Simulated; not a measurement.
Stability checks on a candidate for B3Ru2

It was relaxed at this level from a cell as deposited in COD.

All numbers below come from DFT PBE, scalar-relativistic, plane waves, PAW. The final run on the 10-atom cell used 420 eV, a Γ-centred 12×12×4 mesh, 0.10 eV smearing and no spin polarisation.

```xyz
10
Lattice="2.9189 0.0000 0.0000 -1.4594 2.5278 0.0000 0.0000 0.0000 12.8155" Properties=species:S:1:pos:R:3 pbc="T T T"
B     0.0000    1.6852   12.4242
B     1.4594    0.8426    6.0164
B     0.0000    1.6852    6.7991
B     1.4594    0.8426    0.3914
B     0.0000    1.6852    9.6116
B     1.4594    0.8426    3.2039
Ru    0.0000    1.6852    1.7932
Ru    1.4594    0.8426    8.2009
Ru    0.0000    1.6852    4.6146
Ru    1.4594    0.8426   11.0223
```

The zero of energy is the elements' standard structures at the same level; no fitted shifts are applied.

**Question.** These tests were run: energy against the elements; phonons at Γ; elastic tensor. What do they show?

**Answer.**

```tsv
test	result
energy against the elements	−0.33 eV/atom
phonons at Γ	lowest optical mode 119 cm⁻¹
elastic tensor	least eigenvalue 133 GPa
```

It fails none of these tests. Competing phases weren't compared here. Phonons away from Γ weren't computed.

The run for the phonons used a 12×12×4 k mesh and Fermi–Dirac smearing of 0.15 eV. The run for the elastic tensor used a 12×12×4 k mesh and Fermi–Dirac smearing of 0.15 eV.

Wall-clock times, where recorded: PBE single point (2 runs, 10 atoms), 2.3 to 7.5 s each; PBE cell relaxation (2 runs, 10 atoms), 11 to 31 s each; PBE elastic-constant run (10 atoms), 10 min; PBE phonon run, 12 min. They ran on one thread of Intel Xeon 6975P-C (Granite Rapids). The times give a sense of scale, and aren't a controlled comparison. The hosts were shared with other jobs. The program was a development build.
